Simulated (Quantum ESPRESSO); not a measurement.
Runs of Quantum ESPRESSO 7.5 on CrB2. It takes space group P6/mmm (No. 191, hexagonal). Conventional cell: a = 2.970 Å, b = 2.970 Å, c = 3.070 Å, α = 90.00°, β = 90.00°, γ = 120.00°. Cr (site symmetry 6/mmm) is surrounded by 12 B at 2.30 Å. B (site symmetry -6m2) has 3 B at 1.71 Å as nearest neighbours. 

| task | level | U | hubbard projectors | gap on the mesh (eV) | pressure (GPa) | moment (μB) |
| --- | --- | --- | --- | --- | --- | --- |
| single point | PBEsol | - | ortho-atomic | none | -10.7 | 1.23 |
| single point | PBEsol+U | Cr d U = 6 eV | ortho-atomic | none | (a) | 2.91 |
| single point | PBEsol+U | Cr d U = 4 eV | ortho-atomic | none | 12.2 | (b) |
| single point | PBEsol+U | Cr d U = 3 eV | ortho-atomic | none | 6.5 | (c) |

Alike in all rows: potentials or basis GBRV 1.5 PBEsol; spin collinear, ferromagnetic start; cell as given; k mesh 10 × 10 × 9; cutoff (eV) 612; smearing fermi-dirac 0.05 eV.

Problem. Estimate the missing entries.

Solution. (a) 24.3; (b) 2.55; (c) 2.35.

Caveats: a cell with one magnetic atom can't hold antiferromagnetic order, which such compounds often take; the U is typed as a test and isn't derived for this compound (some runs).

A k mesh can miss the band edges.

A gap of «none» marks a metal or a gap under the smearing width.

Not every run made on this cell is shown here.

Wall time of the runs with 3 atoms in the input: PBEsol single point, 22 s; PBEsol+U single point (3 runs), 23 s each. They ran on 2 MPI ranks of Arm Neoverse V1. Launch command: `OMP_NUM_THREADS=1 mpirun -n 2 pw.x -nk 2 -in pw.in > pw.out`. This isn't a like-for-like benchmark. The hosts were shared with other jobs.
